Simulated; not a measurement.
# Cs2GeF6: one candidate structure, part 2 of 2

Where does Cs2GeF6 go from the start given, structure reported for this formula (Fm-3m, No. 225)?

DFT PBE, scalar-relativistic, plane waves, PAW.

**4. Full relaxation**

input.yaml

```yaml
crystal:
  lattice:
    - [0.0, 4.5722685692, 4.5722685692]
    - [4.5722685692, 0.0, 4.5722685692]
    - [4.5722685692, 4.5722685692, 0.0]
  atoms:
    - { symbol: Cs, position: [0.25, 0.25, 0.25] }
    - { symbol: Cs, position: [0.75, 0.75, 0.75] }
    - { symbol: Ge, position: [0.0, 0.0, 0.0] }
    - { symbol: F, position: [0.7992309692, 0.2007690308, 0.2007690308] }
    - { symbol: F, position: [0.2007690308, 0.7992309692, 0.2007690308] }
    - { symbol: F, position: [0.2007690308, 0.7992309692, 0.7992309692] }
    - { symbol: F, position: [0.7992309692, 0.2007690308, 0.7992309692] }
    - { symbol: F, position: [0.2007690308, 0.2007690308, 0.7992309692] }
    - { symbol: F, position: [0.7992309692, 0.7992309692, 0.2007690308] }
basis:
  ecutwfc: 420
kpoints:
  mp_grid: { grid: [4, 4, 4] }
hamiltonian:
  xc: pbe
scf:
  occupations: { method: gaussian, width: 0.02 }
output:
  forces: true
  stress: true
  eigenvalues: true
relax:
  adjacent_minimum: "off"
  f_tol: 0.01
  max_steps: 80
  cell: { stress_tol: 0.05 }
```

Started as:

```sh
dft run input.yaml --threads 1 --pin off --max-ram 2560MiB --backend cpu --events-out ev --progress --plain --runs-dir out
```

Standard output:

```text
Warning: RAYON_NUM_THREADS=1 ignored (pool sized by the plan → 1); use --threads N
Engine: dft, aarch64-unknown-linux-gnu
Pseudopotentials: kind: paw
Pseudopotential: Cs, paw, valence charge 9, recommended cutoff 420 eV (normal), Cs.paw
Pseudopotential: Ge, paw, valence charge 14, recommended cutoff 420 eV (normal), Ge.paw
Pseudopotential: F, paw, valence charge 7, recommended cutoff 420 eV (normal), F.paw
Functional definition: PBE
  parameter kappa = 0.804
  parameter beta = 0.06672455060314922
  exchange = pbe_x(kappa = kappa, mu = beta*pi^2/3)
  correlation = pbe_c(beta = beta)
Crystal: 9 atoms, lattice volume = 191.172 Å³
Basis set: ecut = 420 eV, 3719 PW (Γ), exchange–correlation on 90×90×90 points (8 copies of the dense FFT grid, shifted against one another)
Bands: 46, of which v1, the nominal top of the filled ones, is band 37 counted from 1 (36 counted from 0)
Symmetry: 48 space group operations
Space group: Fm-3m (ITA 225), of the structure as read, at distance tolerance 5.8e-5 Å
k-points: 8 of 64
Non-local potential: Cs, projectors of the file, l = 0: 3, l = 1: 2, l = 2: 2, l = 3: 2
Non-local potential: Ge, projectors of the file, l = 0: 2, l = 1: 2, l = 2: 3, l = 3: 1
Non-local potential: F, projectors of the file, l = 0: 2, l = 1: 2, l = 2: 1
PAW form: soft (Blöchl's): semilocal exchange-correlation on the pseudo side does not see the compensation charge
PAW one-centre angular grid: Cs, 194 points (default); XC on 64 Gauss nodes
PAW one-centre angular grid: Ge, 590 points (default); XC on 64 Gauss nodes
PAW one-centre angular grid: F, 110 points (default); XC on 64 Gauss nodes
Initial density: superposition of atomic densities (neutral atoms: chi_scale 0, normalization atom), corrected by the library's trained network
Initial wavefunctions: pseudopotential atomic-orbital guess
Functional: x = pbe(κ = 0.804, μ = 0.2195149727645171), c = pbe(β = 0.06672455060314922)
SCF iter   1: F=—  HF=-20494.983343 eV  |F-HF|=—  |Δ(HF+E_count)|=         —  Δρ=5.34e-4  dr2=2.08e-4  ethr=1.77e-3  ⟨swp⟩=8.0  Hψ=1599  notcnv=0  defer=3
preconditioner: auto → Resta (q_TF=auto, 2.329 Å⁻¹)  ε∞=2.6  [insulator: Δε(μ)=6.092 eV  Ē_g=18.137 eV  σ=0.020 eV  W_gap=1.00  n_scr=50 (ndim 8)  ℏωp=23.1 eV  f_vac=0.206  D(μ)=0.00/eV (n_scr^D=0)  ε∞_Penn≈2.6]
SCF iter   2: F=—  HF=-20494.985423 eV  |F-HF|=—  |Δ(HF+E_count)|=   2.08e-3  Δρ=3.31e-4  dr2=1.12e-4  ethr=2.81e-7  ⟨swp⟩=3.0  Hψ=931  notcnv=0  defer=17
SCF iter   3: F=—  HF=-20494.985532 eV  |F-HF|=—  |Δ(HF+E_count)|=   1.09e-4  Δρ=1.62e-4  dr2=2.00e-5  ethr=1.52e-7  ⟨swp⟩=2.0  Hψ=536  notcnv=0  defer=17
SCF iter   4: F=—  HF=-20494.985720 eV  |F-HF|=—  |Δ(HF+E_count)|=   1.88e-4  Δρ=4.59e-5  dr2=3.17e-6  ethr=2.70e-8  ⟨swp⟩=2.0  Hψ=562  notcnv=0  defer=17
SCF iter   5: F=—  HF=-20494.985720 eV  |F-HF|=—  |Δ(HF+E_count)|=   5.45e-7  Δρ=1.55e-5  dr2=4.48e-7  ethr=4.28e-9  ⟨swp⟩=2.4  Hψ=529  notcnv=0  defer=17
SCF iter   6: F=-20494.985720 eV  HF=-20494.985720 eV  |F-HF|=1.10e-8  |Δ(HF+E_count)|=   4.06e-8  Δρ=3.88e-6  dr2=1.88e-8  ethr=1.35e-10  ⟨swp⟩=9.6  Hψ=1596  notcnv=0
SCF 1 converged in 6 iterations: F = -20494.985720 eV  dr2 = 1.88e-8
relax step   1: F+E_penalty+E_count = -20494.98571958 eV  Δ(F+E_penalty+E_count) = +0.000e0 eV  max|allowed force component| = 3.883e-3 eV/Å  Δτ_max = 0.0000 Å  P = +0.342 GPa  Ω = 191.172 Å³  (6 SCF iters, dr2 threshold 1.00e-7 eV, accepted)
Crystal: 9 atoms, lattice volume = 194.986 Å³
Basis set: ecut = 420 eV, 3839 PW (Γ), exchange–correlation on 90×90×90 points (8 copies of the dense FFT grid, shifted against one another)
Initial density: handed on by an earlier stage of this run
Initial wavefunctions: those handed on with the density
iter 1 solved again at ethr=7.69e-6 eV; its pass at ethr=3.10e-3 eV (dr2=5.69e-3 eV) is discarded
SCF iter   1: F=—  HF=-20494.981353 eV  |F-HF|=—  |Δ(HF+E_count)|=         —  Δρ=2.69e-3  dr2=5.78e-3  ethr=7.69e-6  ⟨swp⟩=2.6  Hψ=1751  notcnv=0
preconditioner: auto → Resta (q_TF=auto, 2.321 Å⁻¹)  ε∞=2.6  [insulator: Δε(μ)=6.090 eV  Ē_g=18.074 eV  σ=0.020 eV  W_gap=1.00  n_scr=50 (ndim 8)  ℏωp=22.9 eV  f_vac=0.216  D(μ)=0.00/eV (n_scr^D=0)  ε∞_Penn≈2.6]
SCF iter   2: F=—  HF=-20494.980031 eV  |F-HF|=—  |Δ(HF+E_count)|=   1.32e-3  Δρ=1.29e-3  dr2=9.47e-4  ethr=7.69e-6  ⟨swp⟩=2.0  Hψ=593  notcnv=0
SCF iter   3: F=—  HF=-20494.979860 eV  |F-HF|=—  |Δ(HF+E_count)|=   1.71e-4  Δρ=5.93e-4  dr2=2.87e-4  ethr=1.28e-6  ⟨swp⟩=2.6  Hψ=669  notcnv=0
SCF iter   4: F=—  HF=-20494.979926 eV  |F-HF|=—  |Δ(HF+E_count)|=   6.55e-5  Δρ=6.63e-5  dr2=1.03e-5  ethr=3.88e-7  ⟨swp⟩=2.1  Hψ=555  notcnv=0
SCF iter   5: F=—  HF=-20494.979923 eV  |F-HF|=—  |Δ(HF+E_count)|=   2.95e-6  Δρ=1.25e-5  dr2=4.43e-7  ethr=1.40e-8  ⟨swp⟩=2.0  Hψ=512  notcnv=0
SCF iter   6: F=-20494.979922 eV  HF=-20494.979923 eV  |F-HF|=1.92e-7  |Δ(HF+E_count)|=   3.08e-7  Δρ=6.92e-6  dr2=6.57e-8  ethr=3.95e-10  ⟨swp⟩=6.6  Hψ=1726  notcnv=0
SCF 2 converged in 6 iterations: F = -20494.979922 eV  dr2 = 6.57e-8
relax step   2: F+E_penalty+E_count = -20494.97992234 eV  Δ(F+E_penalty+E_count) = +5.797e-3 eV  max|allowed force component| = 1.659e-2 eV/Å  Δτ_max = 0.0119 Å  P = -0.024 GPa  Ω = 194.986 Å³  energy of the carried Pulay correction = -8.801e-3 eV  (6 SCF iters, dr2 threshold 2.92e-7 eV, accepted)
Crystal: 9 atoms, lattice volume = 194.284 Å³
iter 1 solved again at ethr=2.82e-7 eV; its pass at ethr=3.10e-3 eV (dr2=2.09e-4 eV) is discarded
SCF iter   1: F=—  HF=-20494.981605 eV  |F-HF|=—  |Δ(HF+E_count)|=         —  Δρ=5.61e-4  dr2=2.31e-4  ethr=2.82e-7  ⟨swp⟩=2.4  Hψ=1419  notcnv=0
preconditioner: auto → Resta (q_TF=auto, 2.323 Å⁻¹)  ε∞=2.6  [insulator: Δε(μ)=6.057 eV  Ē_g=18.078 eV  σ=0.020 eV  W_gap=1.00  n_scr=50 (ndim 8)  ℏωp=22.9 eV  f_vac=0.214  D(μ)=0.00/eV (n_scr^D=0)  ε∞_Penn≈2.6]
SCF iter   2: F=—  HF=-20494.981571 eV  |F-HF|=—  |Δ(HF+E_count)|=   3.32e-5  Δρ=2.67e-4  dr2=3.53e-5  ethr=2.82e-7  ⟨swp⟩=2.0  Hψ=592  notcnv=0
SCF iter   3: F=—  HF=-20494.981619 eV  |F-HF|=—  |Δ(HF+E_count)|=   4.72e-5  Δρ=1.24e-4  dr2=1.04e-5  ethr=4.78e-8  ⟨swp⟩=2.0  Hψ=664  notcnv=0
SCF iter   4: F=—  HF=-20494.981715 eV  |F-HF|=—  |Δ(HF+E_count)|=   9.67e-5  Δρ=1.27e-5  dr2=3.81e-7  ethr=1.41e-8  ⟨swp⟩=2.4  Hψ=568  notcnv=0
SCF iter   5: F=-20494.981715 eV  HF=-20494.981715 eV  |F-HF|=1.66e-8  |Δ(HF+E_count)|=   8.08e-8  Δρ=2.49e-6  dr2=1.65e-8  ethr=2.32e-11  ⟨swp⟩=5.0  Hψ=1760  notcnv=0
SCF 3 converged in 5 iterations: F = -20494.981715 eV  dr2 = 1.65e-8
relax step   3: F+E_penalty+E_count = -20494.98171515 eV  Δ(F+E_penalty+E_count) = -1.793e-3 eV  max|allowed force component| = 7.006e-3 eV/Å  Δτ_max = 0.0025 Å  P = +0.021 GPa  Ω = 194.284 Å³  energy of the carried Pulay correction = -7.195e-3 eV  (5 SCF iters, dr2 threshold 1.72e-8 eV, accepted)
Initial wavefunctions: pseudopotential atomic-orbital guess (no wavefunctions were taken with the density)
iter 1 solved again at ethr=1.64e-7 eV; its pass at ethr=3.10e-3 eV (dr2=1.22e-4 eV) is discarded
SCF iter   1: F=—  HF=-20494.982451 eV  |F-HF|=—  |Δ(HF+E_count)|=         —  Δρ=3.18e-4  dr2=8.34e-6  ethr=1.64e-7  ⟨swp⟩=3.6  Hψ=2677  notcnv=0
preconditioner: auto → Resta (q_TF=auto, 2.323 Å⁻¹)  ε∞=2.6  [insulator: Δε(μ)=6.050 eV  Ē_g=18.074 eV  σ=0.020 eV  W_gap=1.00  n_scr=50 (ndim 8)  ℏωp=22.9 eV  f_vac=0.214  D(μ)=0.00/eV (n_scr^D=0)  ε∞_Penn≈2.6]
SCF iter   2: F=—  HF=-20494.986857 eV  |F-HF|=—  |Δ(HF+E_count)|=   4.41e-3  Δρ=1.57e-4  dr2=1.87e-6  ethr=1.13e-8  ⟨swp⟩=2.9  Hψ=720  notcnv=0
SCF iter   3: F=—  HF=-20494.988755 eV  |F-HF|=—  |Δ(HF+E_count)|=   1.90e-3  Δρ=3.94e-5  dr2=2.87e-7  ethr=2.53e-9  ⟨swp⟩=3.0  Hψ=796  notcnv=0
SCF iter   4: F=—  HF=-20494.988896 eV  |F-HF|=—  |Δ(HF+E_count)|=   1.41e-4  Δρ=5.23e-6  dr2=3.90e-8  ethr=3.87e-10  ⟨swp⟩=2.9  Hψ=690  notcnv=0
SCF iter   5: F=—  HF=-20494.988898 eV  |F-HF|=—  |Δ(HF+E_count)|=   1.36e-6  Δρ=1.09e-6  dr2=6.22e-9  ethr=5.27e-11  ⟨swp⟩=2.1  Hψ=529  notcnv=0
SCF iter   6: F=—  HF=-20494.988898 eV  |F-HF|=—  |Δ(HF+E_count)|=   6.16e-9  Δρ=3.31e-7  dr2=4.15e-10  ethr=8.41e-12  ⟨swp⟩=2.1  Hψ=516  notcnv=0
SCF iter   7: F=-20494.988898 eV  HF=-20494.988898 eV  |F-HF|=1.09e-10  |Δ(HF+E_count)|=  4.37e-10  Δρ=1.35e-7  dr2=6.25e-11  ethr=1.00e-12  ⟨swp⟩=5.0  Hψ=1297  notcnv=0
SCF 4 converged in 7 iterations: F = -20494.988898 eV  dr2 = 6.25e-11
relax step   4: F+E_penalty+E_count = -20494.98889767 eV  Δ(F+E_penalty+E_count) = -7.183e-3 eV  max|allowed force component| = 7.211e-3 eV/Å  Δτ_max = 0.0000 Å  P = +0.106 GPa  Ω = 194.284 Å³  stress off target by 1.06e-1 GPa  SCF on the basis re-selected at this cell (its energy is not comparable with the rows above)  (7 SCF iters)
basis re-selected at this cell: Δ(F+E_penalty+E_count) = -7.183e-3 eV, ΔP = +0.085 GPa vs the last step (what re-selecting the basis moved, of the pressure what is left beyond the Pulay correction that the steps carried, after the strain that the cell walked since its last selection, with what the two solves' SCF thresholds leave and, on support functions, any second-order correction that the steps lacked; it is no measure of the basis error at this ecutwfc). This SCF's stress stands 1.06e-1 GPa from its target on what of the cell is left free (relax.cell.stress_tol is 5.00e-2 GPa) and its largest allowed force component is 7.21e-3 eV/Å (relax.f_tol is 1.00e-2 eV/Å): not within both, so this SCF does not close the relaxation
Crystal: 9 atoms, lattice volume = 195.074 Å³
iter 1 solved again at ethr=2.75e-7 eV; its pass at ethr=3.10e-3 eV (dr2=2.04e-4 eV) is discarded
SCF iter   1: F=—  HF=-20494.987183 eV  |F-HF|=—  |Δ(HF+E_count)|=         —  Δρ=5.16e-4  dr2=2.22e-4  ethr=2.75e-7  ⟨swp⟩=2.0  Hψ=1430  notcnv=0
preconditioner: auto → Resta (q_TF=auto, 2.321 Å⁻¹)  ε∞=2.6  [insulator: Δε(μ)=6.061 eV  Ē_g=18.066 eV  σ=0.020 eV  W_gap=1.00  n_scr=50 (ndim 8)  ℏωp=22.9 eV  f_vac=0.217  D(μ)=0.00/eV (n_scr^D=0)  ε∞_Penn≈2.6]
SCF iter   2: F=—  HF=-20494.987131 eV  |F-HF|=—  |Δ(HF+E_count)|=   5.17e-5  Δρ=2.50e-4  dr2=3.75e-5  ethr=2.75e-7  ⟨swp⟩=2.0  Hψ=641  notcnv=0
SCF iter   3: F=—  HF=-20494.987183 eV  |F-HF|=—  |Δ(HF+E_count)|=   5.17e-5  Δρ=1.14e-4  dr2=1.15e-5  ethr=5.07e-8  ⟨swp⟩=2.0  Hψ=664  notcnv=0
SCF iter   4: F=—  HF=-20494.987276 eV  |F-HF|=—  |Δ(HF+E_count)|=   9.34e-5  Δρ=1.35e-5  dr2=4.02e-7  ethr=1.55e-8  ⟨swp⟩=2.0  Hψ=503  notcnv=0
SCF iter   5: F=-20494.987276 eV  HF=-20494.987276 eV  |F-HF|=1.45e-8  |Δ(HF+E_count)|=   1.02e-7  Δρ=2.20e-6  dr2=1.41e-8  ethr=3.79e-11  ⟨swp⟩=4.8  Hψ=1717  notcnv=0
SCF 5 converged in 5 iterations: F = -20494.987276 eV  dr2 = 1.41e-8
relax step   5: F+E_penalty+E_count = -20494.98727585 eV  Δ(F+E_penalty+E_count) = +1.622e-3 eV  max|allowed force component| = 5.873e-3 eV/Å  Δτ_max = 0.0023 Å  P = +0.034 GPa  Ω = 195.074 Å³  energy of the carried Pulay correction = -1.877e-3 eV  (5 SCF iters, dr2 threshold 2.80e-8 eV, accepted)
iter 1 solved again at ethr=1.24e-7 eV; its pass at ethr=3.10e-3 eV (dr2=9.18e-5 eV) is discarded
SCF iter   1: F=—  HF=-20494.989659 eV  |F-HF|=—  |Δ(HF+E_count)|=         —  Δρ=4.66e-5  dr2=6.40e-7  ethr=1.24e-7  ⟨swp⟩=3.5  Hψ=2661  notcnv=0
preconditioner: auto → Resta (q_TF=auto, 2.321 Å⁻¹)  ε∞=2.6  [insulator: Δε(μ)=6.055 eV  Ē_g=18.064 eV  σ=0.020 eV  W_gap=1.00  n_scr=50 (ndim 8)  ℏωp=22.9 eV  f_vac=0.216  D(μ)=0.00/eV (n_scr^D=0)  ε∞_Penn≈2.6]
SCF iter   2: F=—  HF=-20494.989809 eV  |F-HF|=—  |Δ(HF+E_count)|=   1.50e-4  Δρ=1.96e-5  dr2=1.72e-7  ethr=8.64e-10  ⟨swp⟩=2.0  Hψ=624  notcnv=0
SCF iter   3: F=—  HF=-20494.989809 eV  |F-HF|=—  |Δ(HF+E_count)|=   8.85e-8  Δρ=8.79e-6  dr2=2.16e-8  ethr=2.32e-10  ⟨swp⟩=2.4  Hψ=498  notcnv=0
SCF iter   4: F=—  HF=-20494.989809 eV  |F-HF|=—  |Δ(HF+E_count)|=   2.12e-8  Δρ=4.08e-7  dr2=4.99e-10  ethr=2.92e-11  ⟨swp⟩=2.0  Hψ=560  notcnv=0
SCF iter   5: F=—  HF=-20494.989809 eV  |F-HF|=—  |Δ(HF+E_count)|=  4.69e-10  Δρ=1.86e-7  dr2=1.56e-10  ethr=1.00e-12  ⟨swp⟩=5.2  Hψ=1366  notcnv=0
SCF iter   6: F=-20494.989809 eV  HF=-20494.989809 eV  |F-HF|=3.64e-11  |Δ(HF+E_count)|=  2.33e-10  Δρ=5.44e-8  dr2=1.57e-11  ethr=1.00e-12  ⟨swp⟩=4.0  Hψ=1206  notcnv=0
SCF 6 converged in 6 iterations: F = -20494.989809 eV  dr2 = 1.57e-11
relax step   6: F+E_penalty+E_count = -20494.98980924 eV  Δ(F+E_penalty+E_count) = -2.533e-3 eV  max|allowed force component| = 5.962e-3 eV/Å  Δτ_max = 0.0000 Å  P = +0.045 GPa  Ω = 195.074 Å³  stress off target by 4.49e-2 GPa  SCF on the basis re-selected at this cell (its energy is not comparable with the rows above)  (6 SCF iters)
basis re-selected at this cell: Δ(F+E_penalty+E_count) = -2.533e-3 eV, ΔP = +0.011 GPa vs the last step (what re-selecting the basis moved, of the pressure what is left beyond the Pulay correction that the steps carried, after the strain that the cell walked since its last selection, with what the two solves' SCF thresholds leave and, on support functions, any second-order correction that the steps lacked; it is no measure of the basis error at this ecutwfc). This SCF's stress stands 4.49e-2 GPa from its target on what of the cell is left free (relax.cell.stress_tol is 5.00e-2 GPa) and its largest allowed force component is 5.96e-3 eV/Å (relax.f_tol is 1.00e-2 eV/Å): within both
SCF converged after 6 iterations
Free energy (F): -20494.989809 eV
Harris-Foulkes:  -20494.989809 eV  (|F-HF|=3.64e-11)
Internal energy: -20494.989809 eV  (E = F + TS)
E sigma→0 (E₀):  -20494.989809 eV
Fermi energy:    3.250961 eV
--- Per-component energies (eV) ---
  E_band       = -608.036035
  E_kinetic    = 1636.016676
  E_local      = -9389.377022  (includes V_loc(G=0)·N_el)
  E_nonlocal   = 926.627997
  E_hartree    = 3957.040752
  E_xc         = -903.040010
  E_vxc        = -931.605631  (∫ρ·V_xc dr)
  E_paw        = -13364.230886  (= ΣΔE_a)
  E_vpaw       = -763.791884  (= ΣTr[D̂ρ^β])
  E_aug_tail   = 0.012375  (compensation charges beyond the density's cutoff)
  E_ewald      = -3358.039691
  E_smearing   = -0.000000  (= −TS)
  E_closure    = -0.000000  (closes the sum)
  Σ components = -20494.989809   (vs F -20494.989809, Δ=0.00e0)
--- Forces (eV/Å), atoms counted from 1 ---
  atom   1  Cs     0.00000000     0.00000000     0.00000000
  atom   2  Cs     0.00000000    -0.00000000    -0.00000000
  atom   3  Ge    -0.00000000     0.00000000     0.00000000
  atom   4  F      0.00596154    -0.00000000     0.00000000
  atom   5  F     -0.00000000     0.00596154    -0.00000000
  atom   6  F     -0.00596154     0.00000000    -0.00000000
  atom   7  F     -0.00000000    -0.00596154     0.00000000
  atom   8  F      0.00000000    -0.00000000     0.00596154
  atom   9  F     -0.00000000    -0.00000000    -0.00596154
  max |Σ_I F_I| component: 2.33e-18 eV/Å
--- Stress (GPa, compression-positive) ---
        0.044914       0.000000      -0.000000
       -0.000000       0.044914       0.000000
       -0.000000      -0.000000       0.044914
  P = ⅓ Tr σ = 0.0449 GPa (0.449 kbar)
--- Band table (eV; the first three rows and the last of 8) ---
  k-point 0: bands = ["-22.2417", "-22.2417", "-21.5935", "-21.5935", "-21.5935", "-20.5784", "-19.6855", "-19.6855", "-19.6855", "-18.6549", "-18.6549", "-16.8945", "-16.8699", "-5.7491", "-4.1459", "-4.1459", "-4.1459", "-3.8795", "-3.8795", "-3.8795", "-2.6445", "-2.6445", "-2.6445", "-0.9595", "-0.9595", "-0.9595", "-0.7113", "-0.7113", "-0.3849", "-0.3849", "-0.3849", "-0.2494", "-0.2494", "-0.2494", "0.2234", "0.2234", "0.2234", "6.2784", "9.0099", "9.0099", "9.4324", "9.4324", "9.4324", "9.4428", "11.6659", "11.6659"]
  k-point 1: bands = ["-22.2418", "-22.2418", "-21.5935", "-21.5935", "-21.5935", "-20.5697", "-19.6936", "-19.6843", "-19.6843", "-18.6565", "-18.6565", "-16.8942", "-16.8780", "-5.7300", "-4.0656", "-4.0656", "-3.9793", "-3.8642", "-3.8642", "-3.7796", "-2.7604", "-2.6860", "-2.6860", "-1.1886", "-1.0533", "-1.0533", "-0.7328", "-0.7328", "-0.3989", "-0.3989", "-0.3826", "-0.3697", "-0.2502", "-0.2502", "0.2067", "0.2098", "0.2098", "6.7192", "9.0546", "9.3834", "9.3834", "9.8204", "9.8204", "9.9416", "11.4608", "11.4608"]
  k-point 2: bands = ["-22.2419", "-22.2419", "-21.5935", "-21.5935", "-21.5935", "-20.5608", "-19.7019", "-19.6832", "-19.6832", "-18.6582", "-18.6582", "-16.8918", "-16.8882", "-5.7103", "-3.9263", "-3.9263", "-3.9030", "-3.9030", "-3.7532", "-3.6803", "-2.9091", "-2.7320", "-2.7320", "-1.4478", "-1.1436", "-1.1436", "-0.7517", "-0.7517", "-0.5017", "-0.4316", "-0.4316", "-0.3539", "-0.2364", "-0.2364", "0.1890", "0.1947", "0.1947", "7.2659", "8.7689", "10.1122", "10.1122", "10.3525", "10.3525", "10.5382", "10.9780", "10.9780"]
  k-point 7: bands = ["-22.2422", "-22.2418", "-21.5935", "-21.5935", "-21.5935", "-20.5550", "-19.6922", "-19.6922", "-19.6878", "-18.6620", "-18.6566", "-16.8926", "-16.8926", "-5.6993", "-3.9672", "-3.8691", "-3.8346", "-3.8346", "-3.6460", "-3.5738", "-2.8487", "-2.8287", "-2.8287", "-1.4020", "-1.4020", "-1.2524", "-0.8119", "-0.7408", "-0.4592", "-0.4592", "-0.3560", "-0.3560", "-0.3499", "-0.2909", "0.1579", "0.1923", "0.1923", "7.4918", "9.2753", "9.5202", "9.5202", "10.2992", "10.2992", "10.4943", "11.3641", "11.3958"]
--- Relaxed structure (4 steps of the walk, 4 accepted, 2 SCFs on fresh bases) ---
  F+E_penalty+E_count = -20494.98980924 eV   max|allowed force component| = 5.962e-3 eV/Å   (the final SCF, on the basis selected at the relaxed cell)
  cell:  # Å, volume = 195.0742 Å³
    - [3.2482996709709386e-34, 4.603165836732923, 4.603165836732923]
    - [4.603165836732923, 1.4649194594574822e-34, 4.603165836732923]
    - [4.603165836732923, 4.603165836732923, -6.369215041119487e-35]
  atoms:
    - { symbol: Cs, position: [0.24999999999999997, 0.24999999999999997, 0.24999999999999997] }
    - { symbol: Cs, position: [0.7499999999999999, 0.7499999999999999, 0.7499999999999999] }
    - { symbol: Ge, position: [1.0011972037003206e-19, 5.269458966843826e-21, -4.742513070159412e-20] }
    - { symbol: F, position: [0.8005067630707495, 0.19949323692925036, 0.19949323692925042] }
    - { symbol: F, position: [0.19949323692925036, 0.8005067630707495, 0.19949323692925042] }
    - { symbol: F, position: [0.19949323692925036, 0.8005067630707495, 0.8005067630707494] }
    - { symbol: F, position: [0.8005067630707495, 0.19949323692925036, 0.8005067630707494] }
    - { symbol: F, position: [0.19949323692925036, 0.19949323692925036, 0.8005067630707495] }
    - { symbol: F, position: [0.8005067630707495, 0.8005067630707495, 0.19949323692925036] }
```

Wall time 30 s (1 thread of Arm Neoverse V2, shared host); peak memory 0.46 GiB.

Relaxation path:

```
step  energy from step 1 (eV/cell)  largest force component (eV/Å)  pressure (GPa)  volume (Å³)
   1                        0.0000                          0.0039            0.34       191.17
   2                        0.0058                          0.0166           -0.02       194.99
   3                        0.0040                          0.0070            0.02       194.28
   4                       -0.0032                          0.0072            0.11       194.28
   5                       -0.0016                          0.0059            0.03       195.07
   6                       -0.0041                          0.0060            0.04       195.07
```

Step 1 is the start. Steps 4, 6 each repeat the geometry before them on a plane-wave basis chosen anew, so the energy can jump there without any move. The walk judges its steps with a correction for the finite basis (Pulay term) that this column leaves out, so accepted steps can climb here and lower ones be refused.

Lengths and angles in the start's conventional setting:

|  | before | after | change |
| --- | --- | --- | --- |
| a (Å) | 9.145 | 9.206 | +0.7 % |
| b (Å) | 9.145 | 9.206 | +0.7 % |
| c (Å) | 9.145 | 9.206 | +0.7 % |
| volume (Å³/atom) | 21.24 | 21.67 | +2.0 % |
| shortest distance (Å) | 1.836 | 1.837 | 0.0 % |
| space group (0.01 Å) | Fm-3m | Fm-3m | same |

The run keeps the 48 symmetry operations of the start, so it could not have lowered the symmetry.

**5. Results**

The summary covers parts 1 to 2. Changes of volume or cell count from the first structure of part 1.

Formation energies count from the elements, computed with the same settings in runs not shown here.

```
                          quantity                                                                      value
               cell (conventional)  a = 9.206 Å, b = 9.206 Å, c = 9.206 Å, α = 90.00°, β = 90.00°, γ = 90.00°
                       space group                                                            Fm-3m (No. 225)
                            volume                                                              21.67 Å³/atom
                   gap on the mesh                                                                    6.05 eV
formation energy from the elements                                                             -2.769 eV/atom
```

The space group stayed Fm-3m, and from the first guess the volume went from 20.18 to 21.67 Å³/atom. With -2.77 eV/atom it lies under the elements, which doesn't yet make it stable against other compounds of them.

These are semilocal Kohn-Sham gaps, which aren't the measured quantity. Such gaps usually fall short of the measured ones.
